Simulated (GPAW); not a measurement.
## TlF in GPAW: convergence with k mesh

Input of the first run (k mesh 2 × 2 × 2); the others differ in this setting and in those tied to it:

The input run.py:

```python
from ase import Atoms
from ase.dft.bandgap import bandgap
from ase.io import write
from ase.units import GPa
from gpaw import GPAW, PW

atoms = Atoms(['Tl', 'F'],
              cell=[[-1.902, 1.902, 3.06],
                    [1.902, -1.902, 3.06],
                    [1.902, 1.902, -3.06]],
              scaled_positions=[[0.0, 0.0, 0.0],
                                [0.5, 0.5, 0.0]],
              pbc=True)

calc = GPAW(mode=PW(800),
            xc='PBE',
            kpts={'size': (2, 2, 2), 'gamma': True},
            occupations={'name': 'fermi-dirac', 'width': 0.05},
            nbands=19,
            convergence={'density': 1e-05, 'energy': 1e-05},
            maxiter=100,
            txt='gpaw.txt')
atoms.calc = calc
energy = atoms.get_potential_energy()
forces = atoms.get_forces()
stress = atoms.get_stress()
calc.write('gs.gpw')
write('result.traj', atoms)
print(f'Energy: {energy:.6f} eV')
print('Forces (eV/A):')
print(forces.round(4))
print('Stress (GPa):', (stress / GPa).round(3))
print('Fermi level:', round(calc.get_fermi_level(), 4), 'eV')
print(f'Gap: {bandgap(calc)[0]:.4f} eV, direct: {bandgap(calc, direct=True)[0]:.4f} eV')
```

Potentials or basis: GPAW PAW data sets (gpaw-data 1.2.1), pw.

The run is started by

```console
$ OMP_NUM_THREADS=1 python run.py
```

Hardware: 1 thread of Arm Neoverse V1 (shared host).

Problem. The values tried are 2 × 2 × 2, 3 × 3 × 3, 4 × 4 × 4, 5 × 5 × 5, 6 × 6 × 6, 8 × 8 × 8, 9 × 9 × 9, 11 × 11 × 11, 13 × 13 × 13, loosest first. From which on does the pressure stay within 0.1 GPa of the tightest run that finished?

Solution. From 4 × 4 × 4 on.

```tsv
k mesh	energy less the tightest run, at zero smearing (meV/atom)	pressure (GPa)	gap on the mesh (eV)	SCF cycles	CPU time (s)	peak memory (GiB)
2 × 2 × 2	135.00	4.57	1.943	10	6.1	0.15
3 × 3 × 3	-13.60	1.35	4.206	10	7.8	0.15
4 × 4 × 4	2.86	1.74	1.979	10	14	0.16
5 × 5 × 5	-0.39	1.64	2.941	10	18	0.16
6 × 6 × 6	0.07	1.65	1.984	10	28	0.18
8 × 8 × 8	-0.01	1.65	1.985	10	53	0.21
9 × 9 × 9	0.00	1.65	2.314	10	68	0.23
11 × 11 × 11	-0.01	1.65	2.208	10	110	0.29
13 × 13 × 13	0.00	1.65	2.146	10	170	0.38
```

Against the tightest run, the energy stays within 1 meV/atom from 5 × 5 × 5 on. Not settled before the last step: the gap on the mesh (to 0.01 eV). Meshes of other sizes hit other points, so gaps and Fermi surfaces needn't settle smoothly. The tightest run that finished is the yardstick and may itself not be fully converged.

Caveat, for the tightest run too: spin-orbit coupling is left out, which as a rule narrows the gap of such compounds by several tenths of an eV; an odd mesh through Γ misses points on the zone boundary, where band edges often lie.
